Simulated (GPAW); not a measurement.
# YNi2P2 (I4/mmm) in GPAW: single point with PBE

Aim: the single point of YNi2P2 with PBE.

Program: GPAW 26.7.0. These are calculated values, not measurements. Logs are shortened: lines on timing, memory, paths and dates and some standing lists are left out, and cuts for length are marked. The log counts tension as positive stress, the text compression.

### 1 Starting point

The structure is tetragonal, space group I4/mmm (No. 139). The conventional cell has a = 3.859 Å, b = 3.859 Å, c = 9.332 Å, α = 90.00°, β = 90.00°, γ = 90.00°. Y (site symmetry 4/mmm) has 8 P at 2.97 Å and 8 Ni at 3.03 Å as nearest neighbours. Around Ni (site symmetry -4m2) lie 4 P at 2.25 Å. Around P (site symmetry 4mm) lie 4 Ni at 2.25 Å and 1 P at 2.33 Å.

### 2 Single point, PBE, collinear spin, ferromagnetic start

run.py

```python
from ase import Atoms
from ase.dft.bandgap import bandgap
from ase.io import write
from ase.units import GPa
from gpaw import GPAW, PW

atoms = Atoms(['Y', 'Ni', 'Ni', 'P', 'P'],
              cell=[[-1.9295, 1.9295, 4.666],
                    [1.9295, -1.9295, 4.666],
                    [1.9295, 1.9295, -4.666]],
              scaled_positions=[[0.0, 0.0, 0.0],
                                [0.25, 0.75, 0.5],
                                [0.75, 0.25, 0.5],
                                [0.625, 0.625, 0.0],
                                [0.375, 0.375, 0.0]],
              pbc=True)
atoms.set_initial_magnetic_moments([0.0, 1.0, 1.0, 0.0, 0.0])

calc = GPAW(mode=PW(600),
            xc='PBE',
            kpts={'size': (7, 7, 7), 'gamma': True},
            occupations={'name': 'fermi-dirac', 'width': 0.05},
            nbands=47,
            convergence={'density': 1e-05, 'energy': 1e-05},
            maxiter=150,
            txt='gpaw.txt')
atoms.calc = calc
energy = atoms.get_potential_energy()
forces = atoms.get_forces()
stress = atoms.get_stress()
calc.write('gs.gpw')
write('result.traj', atoms)
print(f'Energy: {energy:.6f} eV')
print('Forces (eV/A):')
print(forces.round(4))
print('Stress (GPa):', (stress / GPa).round(3))
print('Moments:', calc.get_magnetic_moments().round(3))
print('Fermi level:', round(calc.get_fermi_level(), 4), 'eV')
print(f'Gap: {bandgap(calc)[0]:.4f} eV, direct: {bandgap(calc, direct=True)[0]:.4f} eV')
```

Potentials or basis: GPAW PAW data sets (gpaw-data 1.2.1), pw.

Started as:

```bash
$ OMP_NUM_THREADS=1 python run.py
```

gpaw.txt:

```text
__  _  _
 | _ |_)|_||  |
 |__||  | ||/\| - 26.7.0

Input parameters:
  mode=PW(ecut=600.0),
  convergence={'density': 1e-05, 'energy': 1e-05},
  kpts=MonkhorstPack(size=(7, 7, 7), gamma=True),
  maxiter=150,
  nbands=47,
  occupations=Occupations(name='fermi-dirac', width=0.05),
  xc=XC(name='PBE')

Diagonalizing LCAO Hamiltonian
Converting LCAO to pw mode

       P

       P Ni
            Ni

       Y

Atoms  # Å, Bohr magnetons
|   | symbol |         x |        y |        z |    initial magnetic moments |
|---|--------|-----------|----------|----------|-----------------------------|
| 0 |      Y |  0.000000 | 0.000000 | 0.000000 | ( 0.0000,  0.0000,  0.0000) |
| 1 |     Ni |  1.929500 | 0.000000 | 2.333000 | ( 0.0000,  0.0000,  1.0000) |
| 2 |     Ni |  0.000000 | 1.929500 | 2.333000 | ( 0.0000,  0.0000,  1.0000) |
| 3 |      P | -0.000000 | 0.000000 | 5.832500 | ( 0.0000,  0.0000,  0.0000) |
| 4 |      P |  0.000000 | 0.000000 | 3.499500 | ( 0.0000,  0.0000,  0.0000) |

Unit cell  # Å
| periodic |         x |         y |         z |  lengths |     angles |
|----------|-----------|-----------|-----------|----------|------------|
|      yes | -1.929500 |  1.929500 |  4.666000 | 5.405321 | 138.172392 |
|      yes |  1.929500 | -1.929500 |  4.666000 | 5.405321 | 138.172392 |
|      yes |  1.929500 |  1.929500 | -4.666000 | 5.405321 |  60.639075 |

Number of symmetries: 16
Symmetry operations  # r_c * U_cc + t_c -> r_c
|    | kind |            matrix            |
|----|------|------------------------------|
|  0 |  σ   |  1, 1, 1,  0, 0,-1,  0,-1, 0 |
|  1 |  C4  |  1, 1, 1,  0, 0,-1, -1, 0, 0 |
|  2 |  E   |  1, 0, 0,  0, 1, 0,  0, 0, 1 |
|  3 |  σ   |  1, 0, 0,  0, 1, 0, -1,-1,-1 |
|  4 |  σ   |  0, 1, 0,  1, 0, 0,  0, 0, 1 |
|  5 |  C2  |  0, 1, 0,  1, 0, 0, -1,-1,-1 |
|  6 |  C2  |  0, 0, 1, -1,-1,-1,  1, 0, 0 |
|  7 |  S4  |  0, 0, 1, -1,-1,-1,  0, 1, 0 |
|  8 |  C4  |  0, 0,-1,  1, 1, 1,  0,-1, 0 |
|  9 |  σ   |  0, 0,-1,  1, 1, 1, -1, 0, 0 |
| 10 |  σ   |  0,-1, 0, -1, 0, 0,  1, 1, 1 |
| 11 |  C2  |  0,-1, 0, -1, 0, 0,  0, 0,-1 |
| 12 |  C2  | -1, 0, 0,  0,-1, 0,  1, 1, 1 |
| 13 |  i   | -1, 0, 0,  0,-1, 0,  0, 0,-1 |
| 14 |  S4  | -1,-1,-1,  0, 0, 1,  1, 0, 0 |
| 15 |  C2  | -1,-1,-1,  0, 0, 1,  0, 1, 0 |

BZ-sampling:
  Number of BZ points: 343
  Number of IBZ points: 40

  Monkhorst-Pack size: [7, 7, 7]
  Monkhorst-Pack shift: [0, 0, 0]

K-points  # in reciprocal-cell coordinates
|     |                                coordinates |     weight |
|-----|--------------------------------------------|------------|
|   0 | (  0.00000000,   0.00000000,   0.00000000) | 0.00291545 |
|   1 | (  0.14285714,  -0.14285714,   0.00000000) | 0.01166181 |
|   2 | (  0.14285714,  -0.14285714,   0.14285714) | 0.01166181 |
|   3 | (  0.14285714,   0.00000000,   0.00000000) | 0.02332362 |
|   4 | (  0.14285714,   0.14285714,  -0.14285714) | 0.00583090 |
|   5 | (  0.28571429,  -0.28571429,   0.00000000) | 0.01166181 |
|   6 | (  0.28571429,  -0.28571429,   0.14285714) | 0.02332362 |
|   7 | (  0.28571429,  -0.28571429,   0.28571429) | 0.01166181 |
|   8 | (  0.28571429,  -0.14285714,   0.00000000) | 0.04664723 |
|   9 | (  0.28571429,  -0.14285714,   0.14285714) | 0.02332362 |
| ... |                                            |            |
|  39 | (  0.42857143,   0.42857143,   0.42857143) | 0.02332362 |

Plane wave coefficients: 2330
Cutoff: 600.0 eV

Spin-components: 2 (collinear spins)
Bands:           47
Projectors:      28
Spin-degeneracy: 1
Datatype:        complex128

Parallelization:
  kpt:    1
  domain: 1
  band:   1

Density:
  Valence electrons: 53.0
  Components: 2
  Grid points: [32 32 32]
  Charge: 0.0  # |e|

Potential:
  Grid points: [32 32 32]

species:
  Y:
    name:    Yttrium
    Z:       39.0
    valence: 11
    core:    28
    charge:  0.0  # [|e|]
    compensation charges:
      type: gauss
      rc: 0.40  # [Å]
      lmax: 2
    cutoffs:
      filter: 2.39  # [Å]
      core: 1.70  # [Å]
    projectors
    | kind |    occ | energy [eV] | rcut [Å] |
    |------|--------|-------------|----------|
    |   4s |  2.000 |     -47.973 |    1.328 |
    |   5s |  2.000 |      -4.101 |    1.328 |
    |   4p |  6.000 |     -27.921 |    1.318 |
    |   5p |  0.000 |      -1.441 |    1.318 |
    |   4d |  1.000 |      -2.517 |    1.286 |
    |    d |        |      24.695 |    1.286 |

    Using partial waves for Y as LCAO basis

  Ni:
    name:    Nickel
    Z:       28.0
    valence: 16
    core:    12
    charge:  0.0  # [|e|]
    compensation charges:
      type: gauss
      rc: 0.36  # [Å]
      lmax: 2
    cutoffs:
      filter: 2.14  # [Å]
      core: 1.98  # [Å]
    projectors
    | kind |    occ | energy [eV] | rcut [Å] |
    |------|--------|-------------|----------|
    |   4s |  2.000 |      -5.642 |    1.164 |
    |   3p |  6.000 |     -71.394 |    1.207 |
    |   4p |  0.000 |      -1.226 |    1.207 |
    |   3d |  8.000 |      -8.875 |    1.138 |
    |    s |        |      21.570 |    1.164 |
    |    d |        |      18.337 |    1.138 |

    Using partial waves for Ni as LCAO basis

  P:
    name:    Phosphorus
    Z:       15.0
    valence: 5
    core:    10
    charge:  0.0  # [|e|]
    compensation charges:
      type: gauss
      rc: 0.30  # [Å]
      lmax: 2
    cutoffs:
      filter: 1.69  # [Å]
      core: 1.81  # [Å]
    projectors
    | kind |    occ | energy [eV] | rcut [Å] |
    |------|--------|-------------|----------|
    |   3s |  2.000 |     -13.968 |    0.953 |
    |   3p |  3.000 |      -5.506 |    0.953 |
    |    s |        |      13.244 |    0.953 |
    |    p |        |      21.705 |    0.953 |
    |    d |        |       0.000 |    0.953 |

    Using partial waves for P as LCAO basis

Reference energy: -193433.208145  # eV

eigensolver:
  PPCG
  Converge bands: occupied
  niter=2

density mixing:
  MSR1-Mixer
  Pratt-step length: 0.05
  Maximum mixing coefficient: 0.75
  Old densities: 10
  SVD Regularization: 0.005
  Good broyden scale: 1.0
  Trust region scale: 1.0
  Backstep threshold: 4.0
  History deletion threshold: 6.0
  Fourier metric: weight=20.0, sigma=0.015

occupation numbers:
  Fermi-Dirac:
    width: 0.0500  # eV

poisson solver:
  ecut: 4800.0  # eV

xc functional:
  name: PBE with 2 nearest neighbor stencil

convergence criteria:
- Maximum integral of absolute [dens]ity change: 1e-05 electrons / valence electron
- Maximum [total energy] change in last 3 cyles: 1e-05 eV / valence electron
- Maximum integral of absolute [eigenst]ate change: 4e-08 eV^2 / valence electron
maximum number of iterations: 150

SCF iterations
|iter     | |      energy | eigst |  dens |  magmom |
|---------|-|-------------|-------|-------|---------|
|iter:   1| |  -35.668019 | +0.59 |       |  +2.0031|
|iter:   2| |  -35.091530 | -1.21 | -1.02 |  +1.9160|
|iter:   3| |  -34.725907 | -2.18 | -1.14 |  +1.5711|
|iter:   4| |  -34.890329 | -2.41 | -1.34 |  +0.9650|
|iter:   5| |  -35.014334 | -2.56 | -1.62 |  +0.3337|
|iter:   6| |  -35.031239 | -3.62 | -2.02 |  +0.0211|
|iter:   7| |  -35.033030 | -4.22 | -2.31 |  -0.0220|
|iter:   8| |  -35.033258 | -5.05 | -2.74 |  -0.0061|
|iter:   9| |  -35.033268c| -6.32 | -3.35 |  -0.0025|
|iter:  10| |  -35.033268c| -7.13 | -3.79 |  -0.0012|
|iter:  11| |  -35.033270c| -7.76c| -4.09 |  -0.0001|
|iter:  12| |  -35.033270c| -7.96c| -4.66 |  -0.0001|
|iter:  13| |  -35.033270c| -7.90c| -4.98 |  +0.0000|
|iter:  14| |  -35.033270c| -8.60c| -5.55c|  -0.0000|

Converged in 14 steps
Energy contributions relative to reference atoms: (reference = -193433.208145)

Energy contributions:
  Kinetic:          34.509407
  Coulomb:         -25.140919
  Zero:             -0.139288
  External:          0.000000
  Xc:              -44.256695
  Entropy:          -0.011550
  Spinorbit:         0.000000
  ----------------------------
  Free energy:     -35.039045
  Extrapolated:    -35.033270

dipole moment: (-17.597527, -17.597527, 7.720505)  # |e|*Ang

Total magnetic moment: (0.000000, 0.000000, -0.000004)

Local magnetic moments
|        x |        y |         z |
|----------|----------|-----------|
| 0.000000 | 0.000000 | -0.000007 |  # Y    0
| 0.000000 | 0.000000 |  0.000002 |  # Ni   1
| 0.000000 | 0.000000 |  0.000002 |  # Ni   2
| 0.000000 | 0.000000 |  0.000006 |  # P    3
| 0.000000 | 0.000000 |  0.000006 |  # P    4

Fermi level: 10.582
Eigenvalues  # (at kpt = [0.000, 0.000, 0.000])
| band index |      eig [eV] | occ [0-1] |      eig [eV] | occ [0-1] |
|------------|---------------|-----------|---------------|-----------|
|          0 |       -53.501 |     1.000 |       -53.501 |     1.000 |
|        ... |               |           |               |           |
|         18 |         6.966 |     1.000 |         6.966 |     1.000 |
|         19 |         8.258 |     1.000 |         8.258 |     1.000 |
|         20 |         8.337 |     1.000 |         8.337 |     1.000 |
|         21 |         8.736 |     1.000 |         8.736 |     1.000 |
|         22 |         8.736 |     1.000 |         8.736 |     1.000 |
|         23 |         8.832 |     1.000 |         8.832 |     1.000 |
[... 8 lines left out ...]
|         32 |        14.280 |     0.000 |        14.280 |     0.000 |
|         33 |        15.767 |     0.000 |        15.767 |     0.000 |
|        ... |               |           |               |           |
|         46 |        24.398 |     0.000 |        24.398 |     0.000 |

No gap
No difference between direct/indirect transitions

Forces  # eV/Ang
|       x |        y |        z |
|---------|----------|----------|
| 0.00000 |  0.00000 | -0.00000 |  # Y    0
| 0.00000 |  0.00000 |  0.00000 |  # Ni   1
| 0.00000 |  0.00000 |  0.00000 |  # Ni   2
| 0.00000 | -0.00000 | -0.42837 |  # P    3
| 0.00000 | -0.00000 |  0.42837 |  # P    4

Stress tensor  # eV/Ang^3
|         x |         y |         z |
|-----------|-----------|-----------|
| -0.027927 | -0.000000 |  0.000000 |
| -0.000000 | -0.027927 | -0.000000 |
|  0.000000 | -0.000000 | -0.024314 |

# Writing to gs.gpw (mode='')
```

Wall time 4.8 min (1 thread of Arm Neoverse V1, shared host); peak memory 0.39 GiB.

Results:

```
Free energy            : -35.0390 eV
Pressure               : 4.3 GPa
Largest force          : 0.428 eV/Å
Band gap on the k mesh : none (metal or under the smearing width)
Net moment             : 0.00 μB per cell
```

Forces on the atoms (eV/Å):
```
Y    0.000  0.000  0.000
Ni   0.000  0.000  0.000
Ni   0.000  0.000  0.000
P    0.000  0.000 -0.428
P    0.000  0.000  0.428
```

Caveat: the stock nickel data set gives pressures a few GPa off other programs; the cell's inner coordinates are idealised or old, which leaves forces on the atoms.
